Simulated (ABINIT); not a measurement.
Wanted: the native input for an ABINIT 10.8.3 (patched build) run.

```
Task                        : relaxation of cell and atoms
Functional                  : PBE
Potentials or basis         : JTH PAW PBE v2.0
Cutoff                      : 707 eV
k mesh                      : 9 × 9 × 9
Occupations                 : fermi-dirac, width 0.05 eV
Spin                        : no spin polarisation
Cell freedom (optcell)      : 2
Cutoff smearing ecutsm (Ha) : 0.5
Optimiser (ionmov)          : 2
Force stop (Ha/bohr)        : 0.0001
Fine-grid cutoff            : 1306.15 eV
```

Crystal: YN.

```
Y N
1.0
     0.00000    2.43850    2.43850
     2.43850    0.00000    2.43850
     2.43850    2.43850    0.00000
Y N
1 1
Direct
  0.00000 0.00000 0.00000
  0.50000 0.50000 0.50000
```

The input as run:

run.abi

```
# Pseudopotentials
pp_dirpath "./"
pseudos "Y.GGA_PBE-JTH.xml, N.GGA_PBE-JTH.xml"

# Structure
acell 3.4485597718 3.4485597718 3.4485597718 Angstrom
rprim
     0.0000000000     0.7071067812     0.7071067812
     0.7071067812     0.0000000000     0.7071067812
     0.7071067812     0.7071067812     0.0000000000
ntypat 2
znucl 39 7
natom 2
typat 1 2
xred
     0.0000000000     0.0000000000     0.0000000000
     0.5000000000     0.5000000000     0.5000000000
chkprim 0
chksymtnons 0
tolsym 1.0e-6

# Plane-wave basis
ecut 26.0
pawecutdg 48.0
pawxcdev 0

# k points
kptopt 1
ngkpt 9 9 9
nshiftk 1
shiftk 0.0 0.0 0.0

# Exchange and correlation
ixc 11

# Bands and occupations
nband 12
occopt 3
tsmear 0.00183747

# SCF cycle
nstep 100
tolvrs 1.0e-9

# Output
iomode 3
prtwf 0
prtden 0
prteig 0
prtebands 0
enunit 1

# Relaxation
ionmov 2
ntime 60
tolmxf 0.0001
optcell 2
dilatmx 1.08
ecutsm 0.5
```

Potentials or basis: JTH PAW PBE v2.0.

Command:

```console
$ abinit run.abi > log 2>&1
```

It gave:

```json
{"Relaxed volume": "14.76 Å³/atom", "Relaxed cell": "a = 3.469 Å, b = 3.469 Å, c = 3.469 Å, α = 60.00°, β = 60.00°, γ = 60.00°", "Space group after relaxing (to 0.05 Å)": "Fm-3m (No. 225)", "Energy gained by relaxing": "2.2 meV/atom", "Ionic steps": "3", "Pressure after relaxing": "0.0 GPa", "Band gap on the k mesh": "0.27 eV, indirect (least direct gap 0.68 eV)", "Valence electrons inside the program's atomic spheres": "Y 8.10; N 2.49"}
```

Caveat: an odd mesh through Γ misses points on the zone boundary, where band edges often lie.

Wall time 56 s on 1 thread of Arm Neoverse V2, with other jobs on the host, peak memory 0.13 GiB.
